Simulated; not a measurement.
## How the gradients follow the element M in BCl3 and its analogues

The numbers come from a DFT calculation (PBE, plane waves and PAW, scalar-relativistic, 420 eV cutoff). The cells come from the COD, with the atoms relaxed (PBE, cell held). Spin–orbit coupling is left out. All compounds take space group P6_3/m with the same Wyckoff sites and nearly the same cell shape, and differ in the element M (Cl, Br, I). Sites are named by their Wyckoff letter. V_zz in 10²¹ V/m².

```csv
M,compound,source,cell edges (Å),first shell of B on c,B on c: V_zz (η),M on h: V_zz (η)
Cl,BCl3,"COD, relaxed","6.080, 6.550",3 Cl at 1.74 Å,2.26 (0.00),21.1 (0.58)
Br,BBr3,"COD, relaxed","6.430, 6.847",3 Br at 1.90 Å,?,?
I,BI3,"COD, relaxed","6.991, 7.364",3 I at 2.12 Å,2.00 (0.00),70.4 (0.49)
```

Question: Estimate the values withheld for BBr3.

Answer: B on c: 2.11 (0.00); Br on h: 46.6 (0.51).

Timing: 3 timed runs behind this (inputs of 8 atoms) took 17 to 97 s of wall time each, on 1 to 4 threads of various Arm Neoverse and Intel Xeon processors. The hosts were shared, and the program was a development build.
